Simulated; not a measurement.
Input and command of a calculation (plane waves; scalar-relativistic PAW potentials unless the input names others):

```yaml
crystal:
  lattice:
    - [-1.404, 1.404, 2.229]
    - [1.404, -1.404, 2.229]
    - [1.404, 1.404, -2.229]
  atoms:
    - { symbol: Ga, position: [0.0, 0.0, 0.0], spin: 2.0 }
basis:
  ecutwfc: 420
kpoints:
  mp_grid: { grid: [20, 20, 20] }
hamiltonian:
  xc: pbe
  dispersion: d3bj
scf:
  occupations: { method: gaussian, width: 0.1 }
  max_iter: 100
output:
  forces: true
  eigenvalues: true
  stress: true
relax:
  adjacent_minimum: "off"
  f_tol: 0.005
  max_steps: 80
  cell: { stress_tol: 0.05 }
```

```bash
dft run input.yaml --threads 1 --pin off --max-ram 2560MiB --backend cpu --events-out ev --progress --plain --runs-dir out
```

What is wrong with this input?

The program refuses it, because of a moment without spin polarisation (crystal.atoms[0].spin: not typed → 2.0). Without that key it is accepted.

Abridged log:
```
Error: inconsistent input (magnetization.spin_polarized): false but per-atom `spin:`, `per_species`, `initial_magnetization`, `magnetic_field`, or `spin_locking` is set
```